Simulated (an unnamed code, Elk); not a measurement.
**LiPd: levels along high-symmetry lines**

```xyz
2
Lattice="2.7670 0.0000 0.0000 -1.3835 2.3963 0.0000 0.0000 0.0000 4.1490" Properties=species:S:1:pos:R:3 pbc="T T T"
Li    1.3835    0.7988    0.0000
Pd    0.0000    0.0000    2.0745
```

Atom numbers follow the list: Li1, Pd2.

The cell is COD entry 1540314, as deposited and not checked against the literature; nothing was relaxed.

Spin polarisation is left out, and whether a magnetic state lies lower isn't shown here.

All numbers below come from DFT, PBE, all-electron APW+lo, Dirac cores, scalar-relativistic bands with second-variational spin-orbit coupling in Elk 11.2.3 with local patches.

Settings: a Γ-centred 12×12×7 k mesh, Fermi–Dirac smearing of 0.0816 eV, R·Kmax = 8 on the mean sphere radius, lmax = 10, no spin polarisation; the unnamed code's LAPW agrees with Elk's plain run of this crystal in finding no gap (where the two part, Elk's levels and gaps are left out); second-variational spin–orbit splittings of p shells run somewhat low.

Points in fractions of the reciprocal vectors of this cell: Γ (0, 0, 0), M (0.5, 0, 0), K (0.333, 0.333, 0), A (0, 0, 0.5), L (0.5, 0, 0.5), H (0.333, 0.333, 0.5). The path joins them by straight lines in the order Γ–M–K–Γ–A–L–H–A–L; legs that retrace an earlier one aren't tabulated. Energies are in eV from the Fermi level.

Task: Metal or insulator at this level of theory?

Result: No gap opens: metallic or semimetallic.

Task: Tabulate bands 17 to 23, counted from the lowest band of the run, along the path.

Result: 
```csv
k (1/Å),point,band 17,band 18,band 19,band 20,band 21,band 22,band 23
0.00,Γ,-2.49,-2.49,-1.26,-1.26,-1.04,-1.04,1.13
0.33,,-2.31,-2.31,-1.91,-1.91,-1.21,-1.21,2.23
0.66,,-2.64,-2.64,-1.57,-1.57,-1.34,-1.34,4.24
0.98,,-1.58,-1.58,-0.96,-0.96,-0.53,-0.53,5.37
1.31,M,-1.64,-1.64,-0.11,-0.11,0.72,0.72,3.55
1.56,,-1.88,-1.87,-1.03,-1.00,1.55,1.62,3.65
1.82,,-2.41,-2.38,-2.08,-2.05,2.47,2.54,3.94
2.07,K,-2.78,-2.73,-2.60,-2.57,3.12,3.16,3.78
2.45,,-2.69,-2.69,-2.20,-2.18,1.37,1.40,5.69
2.82,,-3.04,-3.01,-1.62,-1.61,-0.80,-0.79,5.01
3.20,,-2.23,-2.22,-2.05,-2.04,-1.25,-1.24,2.51
3.58,Γ,-2.49,-2.49,-1.26,-1.26,-1.04,-1.04,1.13
3.83,,-2.48,-2.48,-1.28,-1.28,-1.06,-1.05,0.36
4.09,,-2.48,-2.48,-1.33,-1.33,-1.08,-1.08,-1.05
4.34,A,-2.47,-2.47,-2.20,-2.20,-1.29,-1.29,-1.09
4.67,,-2.54,-2.54,-2.29,-2.29,-1.28,-1.28,-0.67
4.99,,-2.15,-2.15,-1.57,-1.57,-1.39,-1.39,0.14
5.32,,-1.63,-1.63,-0.57,-0.57,-0.21,-0.21,0.95
5.65,L,-1.62,-1.62,-0.10,-0.10,1.32,1.32,1.74
5.90,,-1.70,-1.69,-0.93,-0.90,1.66,1.67,2.74
6.15,,-2.01,-1.99,-1.71,-1.69,2.40,2.41,4.48
6.41,H,-2.76,-2.64,-1.71,-1.70,2.93,2.93,5.41
6.79,,-2.37,-2.32,-1.68,-1.66,1.86,1.87,2.52
7.16,,-2.08,-2.06,-1.70,-1.69,-0.62,-0.59,0.52
7.54,,-2.52,-2.51,-2.18,-2.17,-1.33,-1.30,-0.55
7.92,A,-2.47,-2.47,-2.20,-2.20,-1.29,-1.29,-1.09
```

Wall time of the runs with 2 atoms in the input: unnamed code, 89 s on one thread of Arm Neoverse N1. Each time covers all that its run computed. The hosts were shared, so the times are rough. The unnamed code was a development build.
